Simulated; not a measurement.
```yaml
crystal:
  lattice:
    - [2.0332323987, 1.1738872727, 6.7623921911]
    - [-2.0332323987, 1.1738872727, 6.7623921911]
    - [0.0, -2.3477745454, 6.7623921911]
  atoms:
    - { symbol: La, position: [0.24216, 0.24216, 0.24216] }
    - { symbol: La, position: [0.75784, 0.75784, 0.75784] }
    - { symbol: O, position: [0.12227, 0.12227, 0.12227] }
    - { symbol: O, position: [0.87773, 0.87773, 0.87773] }
    - { symbol: F, position: [0.36998, 0.36998, 0.36998] }
    - { symbol: F, position: [0.63002, 0.63002, 0.63002] }
basis:
  ecutwfc: 420
  ecutrho_ratio: 4
kpoints:
  mp_grid: { grid: [6, 6, 6] }
hamiltonian:
  xc: pbe
scf:
  occupations: { method: gaussian, width: 0.05 }
output:
  forces: true
  stress: true
  eigenvalues: true
relax:
  f_tol: 0.03
  max_steps: 60
  cell: { stress_tol: 0.3 }
```

Problem. What does this input ask for?

Solution. It asks for a full relaxation of cell and atoms of LaOF with PBE (scalar-relativistic), a cutoff of 420 eV (density cutoff 4 times that), a Γ-centred 6×6×6 mesh and Gaussian smearing of 0.05 eV, without spin polarisation. Stop at forces under 0.03 eV/Å and stress under 0.3 GPa, or after 60 steps. Forces, stress and eigenvalues are wanted.

Problem. How large is the problem?

Solution. 48 valence electrons, 1907 plane waves at Γ (in the final cell), 12 symmetry operations and 32 irreducible k-points; it took 24 SCF iterations in all.

Launched as:
```sh
dft run input.yaml --threads 4 --pin off --max-ram 8192MiB --backend cpu --events-out ev --progress --plain --runs-dir out
```

Problem. About how long does the run take on 4 threads of Arm Neoverse V1, on a shared host, and how much memory does it need?

Solution. About 7.9 s, with a peak of 0.48 GiB.

The chain of runs began from a cell as deposited in COD, expanded in volume.
